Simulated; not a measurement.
Write the native input for the program that does the following.

```yaml
Task: projected density of states
Functional: PBEsol
Potentials_or_basis: built-in PAW
Cutoff: "420 eV (not typed: the program's choice for these potentials)"
k_mesh: 10 × 10 × 10
Occupations: fermi-dirac, width 0.05 eV
Spin: collinear spin, ferromagnetic start
Starting_moments: "[3.0, 0.0, 0.0] μB"
Hubbard_terms: Fe d U = 8 eV
Hubbard_projectors: ortho-atomic (the default)
Double_counting: fll (the default)
```

The system is FeO2.

```
Fe O
1.0
     1.49585    0.86363    4.92114
    -1.49585    0.86363    4.92114
     0.00000   -1.72726    4.92114
Fe O
1 2
Direct
  0.50000 0.50000 0.50000
  0.23208 0.23208 0.23208
  0.76792 0.76792 0.76792
```

The cell comes from a database or a generator and needn't be the stable form of this composition.

One way to write it, as run:

input.yaml

```yaml
crystal:
  lattice:
    - [1.4958539147, 0.8636316603, 4.9211385085]
    - [-1.4958539147, 0.8636316603, 4.9211385085]
    - [0.0, -1.7272633207, 4.9211385085]
  atoms:
    - { symbol: Fe, position: [0.5, 0.5, 0.5], spin: 3.0 }
    - { symbol: O, position: [0.232084, 0.232084, 0.232084] }
    - { symbol: O, position: [0.767916, 0.767916, 0.767916] }
hamiltonian:
  xc: pbesol
  pseudopotentials: { kind: paw }
  hubbard: { sites: [{ species: Fe, l: d, u_eff: 8.0 }] }
magnetization:
  spin_polarized: true
kpoints:
  mp_grid: { grid: [10, 10, 10] }
scf:
  occupations: { method: fermi_dirac, width: 0.05 }
  n_extra_bands: 7
output:
  forces: true
  stress: true
  eigenvalues: true
  dos: { projected: true, de: 0.05, nscf_kmesh: { grid: [15, 15, 15] } }
```

Potentials or basis: built-in PAW.

Launch:

```sh
$ dft run input.yaml --threads 2 --pin off --max-ram 5632MiB --backend cpu --events-out ev --progress --plain --runs-dir out
```

It gave:

```
Pressure                             : 0.3 GPa
Largest force                        : 0.028 eV/Å
Band gap on the k mesh               : none (metal or under the smearing width)
Net moment                           : 4.00 μB per cell
Absolute moment                      : 4.42 μB per cell
Site moments                         : Fe +3.80; O -0.10 μB
Density of states at the Fermi level : 3.12 states/eV per cell
```

Caveat: the magnetic or orbital state may not be the lowest; the pressure holds a Pulay correction of +0.7 GPa for the finite cutoff; a cell with one magnetic atom can't hold antiferromagnetic order, which such compounds often take; the PAW data sets come from PBE, with cores solved anew for the run's functional, which leaves a small shift of forces and pressure.

Run time: 18 s on 2 threads of Arm Neoverse V2, with other jobs on the host, peak memory 0.57 GiB.
